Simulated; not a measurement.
Runs of the program on SbPt. It takes space group P6_3/mmc (No. 194, hexagonal). The conventional cell has a = 4.120 Å, b = 4.120 Å, c = 5.470 Å, α = 90.00°, β = 90.00°, γ = 120.00°. Pt (site symmetry -3m) is surrounded by 2 Pt at 2.73 Å and 6 Sb at 2.74 Å. Sb (site symmetry -6m2) has 6 Pt at 2.74 Å as nearest neighbours.

```tsv
screening (1/Å)	share of exact exchange	gap on the mesh (eV)	pressure (GPa)
0.3	0.25	none	5.1
0.2	0.1	none	7.9
0.2	0.05	none	9.1
0.2	0.2	none	(b)
0.15	0.25	none	(a)
0.1	0.25	none	(c)
0.2	0.15	none	6.8
0.2	0.25	none	4.3
```

Alike in all rows: task single point; level HSE06 form with a typed share of exact exchange; potentials or basis built-in PAW; no spin polarisation; cell as given; k mesh 4 × 4 × 3; cutoff (eV) 420; smearing fermi-dirac 0.05 eV; the mesh is coarse, so values aren't converged.

Q: Estimate the missing entries.

A: (a) 3.8; (b) 5.7; (c) 3.3.

Caveats: all runs use coarse meshes; the PAW data sets come from PBE, with cores solved anew for the run's functional, which leaves a small shift of forces and pressure; the thresholds are loose for stress.

A k mesh can miss the band edges, and the runs leave out spin-orbit coupling on Pt, Sb.

A gap of «none» marks a metal or a gap under the smearing width.

Run times: 8 timed runs behind this (inputs of 4 atoms) needed 17 to 63 s of wall time each (median 19 s), on 2 threads of Intel Xeon 6975P-C (Granite Rapids). Launch command: `dft run input.yaml --threads 2 --pin off --max-ram 5632MiB --backend cpu --events-out ev --progress --plain --runs-dir out`. The hosts were shared with other jobs. The program was a development build.
